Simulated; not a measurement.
## Structure relaxation of ScPt3

Method: DFT PBE, scalar-relativistic, plane waves, PAW.

The start is a database structure of ScPt3, space group Pm-3m (No. 221).

Input of the last, converged step (default PAW datasets):

```yaml
crystal:
  lattice:
    - [4.0052918044, 0.0, 0.0]
    - [0.0, 4.0052918044, 0.0]
    - [0.0, 0.0, 4.0052918044]
  atoms:
    - { symbol: Sc, position: [0.0, 0.0, 0.0] }
    - { symbol: Pt, position: [0.0, 0.5, 0.5] }
    - { symbol: Pt, position: [0.5, 0.0, 0.5] }
    - { symbol: Pt, position: [0.5, 0.5, 0.0] }
basis:
  ecutwfc: 420
kpoints:
  mp_grid: { grid: [12, 12, 12] }
hamiltonian:
  xc: pbe
scf:
  occupations: { method: gaussian, width: 0.1 }
output:
  forces: true
  stress: true
  eigenvalues: true
  write_density: true
  write_potential: true
  elf: true
  volumetric_format: npy
relax:
  adjacent_minimum: "off"
  f_tol: 0.01
  max_steps: 80
  cell: { stress_tol: 0.05 }
```

Launched as:

```bash
dft run input.yaml --threads 1 --pin off --max-ram 2560MiB --backend cpu --events-out ev --progress --plain --runs-dir out
```

The run took 45 s on 1 thread of Arm Neoverse V1, on a shared host, peak memory 0.45 GiB.

End of the output:

```
SCF converged after 7 iterations
Free energy (F): -39709.033661 eV
Harris-Foulkes:  -39709.033661 eV  (|F-HF|=1.46e-11)
Internal energy: -39709.017018 eV  (E = F + TS)
E sigma→0 (E₀):  -39709.025340 eV
Entropy (-TS):   -0.016643 eV (-4.161 meV/atom)
Fermi energy:    19.848782 eV
--- Per-component energies (eV) ---
  E_band       = -614.201902
  E_kinetic    = 2177.225411
  E_local      = -5556.147515  (includes V_loc(G=0)·N_el)
  E_nonlocal   = 677.780408
  E_hartree    = 2055.024192
  E_xc         = -893.011014
  E_vxc        = -1042.088658  (∫ρ·V_xc dr)
  E_paw        = -29316.548685  (= ΣΔE_a)
  E_vpaw       = -981.020559  (= ΣTr[D̂ρ^β])
  E_aug_tail   = 0.000625  (compensation charges beyond the density's cutoff)
  E_ewald      = -8853.340442
  E_smearing   = -0.016643  (= −TS)
  E_closure    =  0.000000  (closes the sum)
  Σ components = -39709.033661   (vs F -39709.033661, Δ=0.00e0)
--- Forces (eV/Å), atoms counted from 1 ---
  atom   1  Sc     0.00000000     0.00000000     0.00000000
  atom   2  Pt     0.00000000     0.00000000     0.00000000
  atom   3  Pt     0.00000000     0.00000000     0.00000000
  atom   4  Pt     0.00000000     0.00000000     0.00000000
  max |Σ_I F_I| component: 7.36e-30 eV/Å
--- Stress (GPa, compression-positive) ---
       -0.000186       0.000000       0.000000
        0.000000      -0.000186       0.000000
        0.000000       0.000000      -0.000186
  P = ⅓ Tr σ = -0.0002 GPa (-0.002 kbar)
--- Relaxed structure (3 steps of the walk, 2 accepted, 1 SCFs on fresh bases) ---
  F+E_penalty+E_count = -39709.03366108 eV   max|allowed force component| = 1.091e-29 eV/Å   (the final SCF, on the basis selected at the relaxed cell)
  cell:  # Å, volume = 64.2729 Å³
    - [4.005676, 0.000000, 0.0]
    - [0.000000, 4.005676, 0.0]
    - [0.0, 0.0, 4.005676]
  atoms:
    - { symbol: Sc, position: [0.000000, 0.000000, 0.000000] }
    - { symbol: Pt, position: [0.000000, 0.5, 0.5] }
    - { symbol: Pt, position: [0.5, 0.000000, 0.5] }
    - { symbol: Pt, position: [0.5, 0.5, 0.000000] }
```

Absolute energies hang on the potentials; compare differences alone.

The result has space group Pm-3m (No. 221). Sc is coordinated by 12 Pt at 2.83 Å; around Pt lie 4 Sc at 2.83 Å and 8 Pt at 2.83 Å.

Against the elements it lies at -1.04 eV/atom. The zero of energy is the elements' standard structures at the same level; no fitted shifts are applied.

The k mesh leaves about 4 meV/atom of noise in metals. Spin–orbit coupling is left out.

Symmetry constrained the relaxation, so the result can be a saddle point.